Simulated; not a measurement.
GaN: the effect of functional

Crystal: GaN.

```xyz
4
Lattice="3.1800 0.0000 0.0000 -1.5900 2.7540 0.0000 0.0000 0.0000 5.1660" Properties=species:S:1:pos:R:3 pbc="T T T"
Ga    1.5900    0.9180    2.5830
Ga    0.0000    1.8360    0.0000
N     1.5900    0.9180    4.5203
N     0.0000    1.8360    1.9373
```

Alike in all runs:

- Program: an electronic-structure code
- Task: band structure
- Potentials or basis: all-electron LAPW, scalar-relativistic
- Basis error allowed: 0.002 eV/atom
- k mesh: 10 × 10 × 5
- Occupations: fermi-dirac, width 0.05 eV
- Spin: no spin polarisation

```csv
functional,cutoff,gap on the mesh (eV),pressure (GPa),largest force (eV/Å)
PBEsol,395 eV (chosen from the basis error),1.92,1.0,0.13
LDA,396 eV (chosen from the basis error),?,?,?
r2SCAN,395 eV (chosen from the basis error),2.40,1.2,0.14
```

**Question.** What does the run with functional LDA give?

**Answer.** gap on the mesh 1.98 eV; pressure -4.3 GPa; largest force 0.13 eV/Å.

Wall times with 4 atoms in the input: LDA band structure, 12 s; PBEsol band structure, 12 s; r2SCAN band structure, 14 s. They ran on 2 threads of Intel Xeon 6975P-C (Granite Rapids). Each time covers all that its run computed. The hosts were shared with other jobs. The program was a development build.
